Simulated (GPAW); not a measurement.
Runs of GPAW 26.7.0 on Au. The structure is hexagonal, space group P6_3/mmc (No. 194). The conventional cell has a = 2.900 Å, b = 2.900 Å, c = 4.880 Å, α = 90.00°, β = 90.00°, γ = 120.00°. Around Au (site symmetry -6m2) lie 12 Au at 2.90 to 2.96 Å. This isn't the form of Au at room conditions, which is fcc.

| task | level | potentials or basis | cell | k mesh | band path | band points | optimizer | fmax | max steps | gap on the mesh (eV) | pressure (GPa) |
| --- | --- | --- | --- | --- | --- | --- | --- | --- | --- | --- | --- |
| band structure | PBEsol | PAW data sets generated in the run's folder for this functional, pw | as given | 9 × 9 × 5 | GMKGALHA,LM,KH | 100 | - | - | - | - | -4.3 |
| relaxation of cell and atoms | PBEsol | PAW data sets generated in the run's folder for this functional, pw | relaxed to 2 GPa | 8 × 8 × 4 | - | - | BFGS | 0.02 eV/Å | 60 | none | 2.0 |
| band structure | LDA | the program's PAW data sets (release 1.2.1) made for this functional, pw | as given | 9 × 9 × 5 | GMKGALHA,LM,KH | 100 | - | - | - | - | (a) |
| relaxation of cell and atoms | PBEsol | PAW data sets generated in the run's folder for this functional, pw | relaxed to 30 GPa | 8 × 8 × 4 | - | - | BFGS | 0.02 eV/Å | 60 | none | 30.0 |

Alike in all rows: no spin polarisation; cutoff (eV) 600; smearing fermi-dirac 0.05 eV.

Question: Fill in the values left out.

Answer: (a) -8.4.

Caveats: with this Au data set, volumes or pressures lay over 1.5 % or 2 GPa off other programs in two to four cells of ten; spin-orbit coupling is left out, which moves the levels of the heavy elements (some runs); the real-space grid changes only in steps as the cell moves (some runs).

A k mesh can miss the band edges, and the runs leave out spin-orbit coupling on Au.

A gap of «none» marks a metal or a gap under the smearing width.

Wall-clock times with 2 atoms in the input: LDA band structure, 68 s on one thread of Arm Neoverse V1; PBEsol band structure, 72 s on one thread of Arm Neoverse V1; PBEsol cell relaxation (2 runs), 90 s to 2.2 min each on one thread of Arm Neoverse V2. Each time covers all that its run computed. The hosts were shared with other jobs, which can slow a run.
